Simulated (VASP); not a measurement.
A run of VASP 6.6.1 is set up as follows.

INCAR

```
SYSTEM = PrP
ALGO     = Fast           ! electronic algorithm
EDIFF    = 1E-6           ! SCF threshold, eV
ENCUT    = 520            ! plane-wave cutoff, eV
GGA      = CA             ! functional
ISIF     = 2              ! what is computed and relaxed
ISMEAR   = 0              ! smearing method
ISPIN    = 2              ! spin polarisation
LASPH    = .TRUE.         ! aspherical terms in the spheres
LCHARG   = .FALSE.        ! write CHGCAR
LMAXMIX  = 6              ! l up to which the mixer works
LORBIT   = 11             ! projections on sites
LREAL    = .FALSE.        ! projectors in reciprocal space
LWAVE    = .FALSE.        ! write WAVECAR
MAGMOM   = 2 0            ! initial moments
NBANDS   = 20             ! bands
NELM     = 120            ! most SCF steps
PREC     = Accurate       ! precision mode
SIGMA    = 0.02           ! smearing width, eV
```

File KPOINTS:

```
k-points
0
G
  8 8 8
  0 0 0
```

POSCAR

```
PrP
1.0
    0.0000000000      2.9400000000      2.9400000000
    2.9400000000      0.0000000000      2.9400000000
    2.9400000000      2.9400000000      0.0000000000
Pr P
1 1
Cartesian
    2.9400000000      2.9400000000      2.9400000000
    0.0000000000      0.0000000000      0.0000000000
```

Potentials or basis: VASP PAW PBE potentials, release 64 (Pr, P).

Run with:

```console
$ cat potpaw_PBE.64/Pr/POTCAR potpaw_PBE.64/P/POTCAR > POTCAR
$ mpirun -np 1 vasp_std > vasp.out
```

Estimate the net moment.

1.96 μB per cell.

Estimate the site moments.

Pr +1.84; P -0.07 μB.

Predict the band gap on the k mesh.

none (metal or under the smearing width).

What does it give for the pressure?

-6.5 GPa.

Caveat: the magnetic or orbital state may not be the lowest; the PAW data sets were made with another functional, which shifts forces and pressure a little; spin-orbit coupling is left out, which moves the levels of the heavy elements; without U or exact exchange the f levels are misplaced, which can shift volumes. The state reached can hang on the start; a lower one may exist.

Timing: the LDA single point behind this (2 atoms in its input) took 5.7 min on one MPI rank of Intel Xeon Platinum 8175M (Skylake/Cascade Lake). The host was shared with other jobs.
